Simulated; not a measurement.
**RbVBr3, relaxation**

The command:

```bash
dft run input.yaml --threads 2 --pin off --max-ram 2560MiB --backend cpu --events-out ev --progress --plain --runs-dir out
```

The input file (plane waves):

```yaml
crystal:
  lattice:
    - [7.462985, 0.0, 0.0]
    - [-3.731493, 6.463138, 0.0]
    - [0.0, 0.0, 6.326613]
  atoms:
    - { symbol: V, position: [0.0, 0.0, 0.0] }
    - { symbol: V, position: [0.0, 0.0, 0.5] }
    - { symbol: Rb, position: [0.3333, 0.6667, 0.75] }
    - { symbol: Rb, position: [0.6666, 0.3333, 0.25] }
    - { symbol: Br, position: [0.1666, 0.3332, 0.25] }
    - { symbol: Br, position: [0.8334, 0.1666, 0.75] }
    - { symbol: Br, position: [0.6668, 0.8334, 0.25] }
    - { symbol: Br, position: [0.8334, 0.6668, 0.75] }
    - { symbol: Br, position: [0.1666, 0.8334, 0.25] }
    - { symbol: Br, position: [0.3332, 0.1666, 0.75] }
  symmetry: { tolerance: 0.0003 }
kpoints:
  mp_grid: { grid: [5, 5, 6], shift: [0, 0, 0] }
magnetization:
  spin_polarized: false
scf:
  occupations: { method: fermi_dirac }
  lower_state_search: "off"
hamiltonian:
  pseudopotentials: { kind: paw }
  xc: pbe
basis:
  ecutwfc: 420
  fft_grid_basis: typed
relax:
  max_steps: 60
  cell: { p_target: 0.0 }
output:
  forces: true
  stress: true
  eigenvalues: true
  bader: true
  populations: true
  elf: true
  write_potential: true
  volumetric_format: npy
  dos:
    e_range: [-12, 8]
    de: 0.05
    projected: { site_lists: { Br: [Br], Rb: [Rb], V: [V] } }
checkpoint:
  read: saved_state
```

Origin of the cell: a database entry, scaled a little.

The smearing width isn't typed, so it takes its default of 0.1 eV.

The saved state is a converged single point of the same cell.

Excerpt of the output:

```
Warning: the atoms were moved onto the symmetric positions of the space group found under crystal.symmetry.tolerance 3.0e-4 (fractional; no operation is sought that the atoms, as they stand i […]
Pseudopotentials: kind: paw
Pseudopotential: V, paw, valence charge 13, recommended cutoff 420 eV (normal), V.paw
Pseudopotential: Rb, paw, valence charge 9, recommended cutoff 420 eV (normal), Rb.paw
Pseudopotential: Br, paw, valence charge 7, recommended cutoff 420 eV (normal), Br.paw
Functional definition: PBE
  exchange = pbe_x(kappa = kappa, mu = beta*pi^2/3)
  correlation = pbe_c(beta = beta)
Crystal: 10 atoms, lattice volume = 305.160 Å³
Basis set: ecut = 420 eV, 5985 PW (Γ), exchange–correlation on 100×100×90 points (8 copies of the dense FFT grid, shifted against one another)
Bands: 53, of which v1, the nominal top of the filled ones, is band 43 counted from 1 (42 counted from 0)
[… 10 lines left out …]
Initial density: read from a saved state, or passed on in memory by an earlier SCF of this step, an earlier step, the calling program or the single point that the run made first
Functional: x = pbe(κ = 0.804, μ = 0.219515), c = pbe(β = 0.066725)
SCF iter   1: F=—  HF=-29068.619185 eV  Δρ=1.70e-3  dr2=3.14e-3
SCF iter   2: F=—  HF=-29068.624665 eV  Δρ=1.95e-3  dr2=5.23e-3
SCF iter   3: F=—  HF=-29068.622781 eV  Δρ=1.88e-4  dr2=2.83e-5
SCF iter   4: F=—  HF=-29068.622746 eV  Δρ=2.12e-5  dr2=2.60e-6
SCF iter   5: F=—  HF=-29068.622745 eV  Δρ=8.79e-6  dr2=1.79e-7
SCF iter   6: F=-29068.622746 eV  HF=-29068.622746 eV  Δρ=2.08e-6  dr2=2.25e-8
relax step   1: F+E_penalty+E_count = -29068.622746 eV  Δ(F+E_penalty+E_count) = +0.000e0 eV  max|allowed force component| = 5.846e-1 eV/Å  Δτ_max = 0.0000 Å  P = -1.846 GPa  Ω = 305.160 Å³ […]
relax step   2: F+E_penalty+E_count = -29068.880176 eV  Δ(F+E_penalty+E_count) = -2.574e-1 eV  max|allowed force component| = 2.860e-1 eV/Å  Δτ_max = 0.1081 Å  P = +0.448 GPa  Ω = 302.021 Å³ […]
relax step   3: F+E_penalty+E_count = -29068.969818 eV  Δ(F+E_penalty+E_count) = -8.964e-2 eV  max|allowed force component| = 1.265e-1 eV/Å  Δτ_max = 0.0356 Å  P = +0.090 GPa  Ω = 298.371 Å³ […]
relax step   4: F+E_penalty+E_count = -29069.070783 eV  Δ(F+E_penalty+E_count) = -1.010e-1 eV  max|allowed force component| = 6.040e-2 eV/Å  Δτ_max = 0.0424 Å  P = +0.056 GPa  Ω = 290.921 Å³ […]
relax step   5: F+E_penalty+E_count = -29069.082643 eV  Δ(F+E_penalty+E_count) = -1.186e-2 eV  max|allowed force component| = 8.413e-2 eV/Å  Δτ_max = 0.0092 Å  P = -0.092 GPa  Ω = 294.255 Å³ […]
relax step   6: F+E_penalty+E_count = -29069.086091 eV  Δ(F+E_penalty+E_count) = -3.448e-3 eV  max|allowed force component| = 3.397e-3 eV/Å  Δτ_max = 0.0155 Å  P = +0.025 GPa  Ω = 296.117 Å³ […]
relax step   7: F+E_penalty+E_count = -29069.085931 eV  Δ(F+E_penalty+E_count) = +1.598e-4 eV  max|allowed force component| = 3.280e-3 eV/Å  Δτ_max = 0.0000 Å  P = +0.033 GPa  Ω = 296.117 Å³  stress off target by 3.90e-2 GPa […]
SCF 7 converged in 7 iterations: F = -29069.085931 eV  dr2 = 3.15e-11
basis re-selected at this cell: Δ(F+E_penalty+E_count) = +1.598e-4 eV, ΔP = +0.008 GPa vs the last step (what re-selecting the basis moved, of the pressure what is left beyond the Pulay corre […]
SCF converged after 7 iterations
Free energy (F): -29069.085931 eV
Harris-Foulkes:  -29069.085931 eV  (|F-HF|=2.91e-11)
Internal energy: -29068.776140 eV  (E = F + TS)
E sigma→0 (E₀):  -29068.931035 eV
Entropy (-TS):   -0.309791 eV (-30.979 meV/atom)
Fermi energy:    6.355925 eV
--- Per-component energies (eV) ---
  E_band       = -787.434120
  E_kinetic    = 1857.804280
  E_local      = -7066.704564  (includes V_loc(G=0)·N_el)
  E_nonlocal   = 683.342131
  E_hartree    = 2753.211126
  E_xc         = -2107.944745
  E_vxc        = -1224.486641  (∫ρ·V_xc dr)
  E_paw        = -20944.687836  (= ΣΔE_a)
  E_vpaw       = -543.812484  (= ΣTr[D̂ρ^β])
  E_aug_tail   = 0.000514  (compensation charges beyond the density's cutoff)
  E_ewald      = -4243.797044
  E_smearing   = -0.309791  (= −TS)
  Σ components = -29069.085931   (vs F -29069.085931, Δ=0.00e0)
--- Forces (eV/Å), atoms counted from 1 ---
  atom   1  V     -0.000000    -0.000000    -0.000000
  atom   2  V     -0.000000     0.000000     0.000000
  atom   3  Rb    -0.000000     0.000000     0.000000
  atom   4  Rb     0.000000    -0.000000    -0.000000
  atom   5  Br    -0.000000     0.003280    -0.000000
  atom   6  Br    -0.002841     0.001640    -0.000000
  atom   7  Br    -0.002841    -0.001640     0.000000
  atom   8  Br     0.000000    -0.003280     0.000000
  atom   9  Br     0.002841    -0.001640     0.000000
  atom  10  Br     0.002841     0.001640    -0.000000
  max |Σ_I F_I| component: 1.73e-18 eV/Å
--- Stress (GPa, compression-positive) ---
        0.038958       0.000000       0.000000
        0.000000       0.038958       0.000000
        0.000000       0.000000       0.021990
  P = ⅓ Tr σ = 0.0333 GPa (0.333 kbar)
--- Relaxed structure (6 steps of the walk, 6 accepted, 1 SCFs on fresh bases) ---
  F+E_penalty+E_count = -29069.085931 eV   max|allowed force component| = 3.280e-3 eV/Å   (the final SCF, on the basis selected at the relaxed cell)
  cell:  # Å, volume = 296.1167 Å³
    - [7.858054, 3.039e-7, 0.0]
    - [-3.929027, 6.805274, 0.0]
    - [0.0, 0.0, 5.537354]
  atoms:
    - { symbol: V, position: [5.323e-17, 1.744e-19, 0.0] }
    - { symbol: V, position: [5.323e-17, 1.744e-19, 0.500000] }
    - { symbol: Rb, position: [0.333333, 0.666667, 0.750000] }
    - { symbol: Rb, position: [0.666667, 0.333333, 0.250000] }
    - { symbol: Br, position: [0.162359, 0.324718, 0.250000] }
    - { symbol: Br, position: [0.837641, 0.162359, 0.750000] }
    - { symbol: Br, position: [0.675282, 0.837641, 0.250000] }
    - { symbol: Br, position: [0.837641, 0.675282, 0.750000] }
    - { symbol: Br, position: [0.162359, 0.837641, 0.250000] }
    - { symbol: Br, position: [0.324718, 0.162359, 0.750000] }
--- Löwdin populations: 10 sites ---
  site symbol       q [e]
     0      V     12.4195
     1      V     12.4195
     2     Rb      8.3049
     3     Rb      8.3049
     4     Br      7.3528
     5     Br      7.3528
     6     Br      7.3528
     7     Br      7.3528
     8     Br      7.3528
     9     Br      7.3528
  spilling = 0.005053 (of n_electrons = 86.000000)
--- Bader charges: 10 sites ---
  site symbol  charge [e]  shift [e]
     0      V      1.1593     0.0018
     1      V      1.1593     0.0018
     2     Rb      0.8613     0.0000
     3     Rb      0.8614     0.0000
     4     Br     -0.6736     0.0006
     5     Br     -0.6736     0.0006
     6     Br     -0.6736     0.0006
     7     Br     -0.6736     0.0006
     8     Br     -0.6736     0.0006
     9     Br     -0.6736     0.0006
  estimated error of the sums over rays = 5.0e-4 e
```

The starting structure.

Space group P6_3/mmc (No. 194); the run's cell has a = 7.463 Å, b = 7.463 Å, c = 6.327 Å, α = 90.00°, β = 90.00°, γ = 120.00°. Shortest distances: Br–V 2.67 Å, V–V 3.16 Å.

The relaxed structure.

Space group P6_3/mmc (No. 194); the run's cell has a = 7.858 Å, b = 7.858 Å, c = 5.537 Å, α = 90.00°, β = 90.00°, γ = 120.00°. Shortest distances: Br–V 2.61 Å, V–V 2.77 Å, Br–Br 3.54 Å.

- Free energy lowered by: 46.3 meV/atom
- Volume change: -2.96 %
- Final pressure: 0.03 GPa
- Relaxation steps listed: 7
- Formation energy (elements under the same functional, gases as molecules, uncorrected): -1.032 eV/atom
- Gap on the mesh: none (metal)

Caveats: no spin polarisation, so a magnetic state may lie lower; the relaxation held the start's symmetry, so the end may be a saddle point.

It ran for 4 min on 2 threads of Arm Neoverse N1 (shared host), peak memory 0.72 GiB, from a saved density.
